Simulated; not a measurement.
The system is EuCo2P2.

```
Eu Co P
1.0
    -1.89076    1.89076    5.43496
     1.89076   -1.89076    5.43496
     1.89076    1.89076   -5.43496
Eu Co P
1 2 2
Direct
  0.00000 0.00000 0.00000
  0.25000 0.75000 0.50000
  0.75000 0.25000 0.50000
  0.35210 0.35210 0.00000
  0.64790 0.64790 0.00000
```

The cell is a database's computed one.

Base run:

- Program: an electronic-structure code
- Functional: PBEsol
- Potentials or basis: built-in PAW
- Cutoff: 420 eV (not typed: the program's choice for these potentials)
- k mesh: 8 × 8 × 8
- Occupations: fermi-dirac, width 0.05 eV
- Spin: collinear spin, ferromagnetic start
- Starting moments: [1.7818181818, 0.5090909091, 0.5090909091, 0.0, 0.0] μB
- Fixed moment: 2.8 μB

Its results: pressure 0.0 GPa; site moments Eu +6.33; Co -1.36; P -0.14 μB; largest force 1.040 eV/Å.

Task: After a change of settings the same cell gave: pressure 16.1 GPa; site moments Eu +7.12; Co +2.11; P +0.35 μB; largest force 2.450 eV/Å. Which change was it?
A. fixed moment from 2.8 μB to 11 μB; moments at the start from [1.78, 0.51, 0.51, 0.0, 0.0] to [7.0, 2.0, 2.0, 0.0, 0.0]
B. fixed moment from 2.8 μB to 13.8 μB; moments at the start from [1.78, 0.51, 0.51, 0.0, 0.0] to [8.78, 2.51, 2.51, 0.0, 0.0]
C. fixed moment from 2.8 μB to 16.5 μB; moments at the start from [1.78, 0.51, 0.51, 0.0, 0.0] to [10.5, 3.0, 3.0, 0.0, 0.0]
D. fixed moment from 2.8 μB to 22 μB; moments at the start from [1.78, 0.51, 0.51, 0.0, 0.0] to [14.0, 4.0, 4.0, 0.0, 0.0]

Result: B.

Caveats: the total moment is fixed, so each spin has its own Fermi level; the PAW data sets come from PBE, with cores solved anew for the run's functional, which leaves a small shift of forces and pressure; forces of over 1 eV/Å show positions far from the minimum, so gaps and moduli don't describe the material at rest; the thresholds are loose for stress; the starting moments weren't kept (some runs).

Time and hardware: 7 timed runs behind this (PBEsol single point; inputs of 5 atoms) took 23 to 53 s of wall time each (median 31 s), on one thread of Intel Xeon at 2.3 GHz. Launch command: `dft run input.yaml --threads 1 --pin off --max-ram 3584MiB --backend cpu --events-out ev --progress --plain --runs-dir out`. The hosts were shared, so the times are rough. The program was a development build.
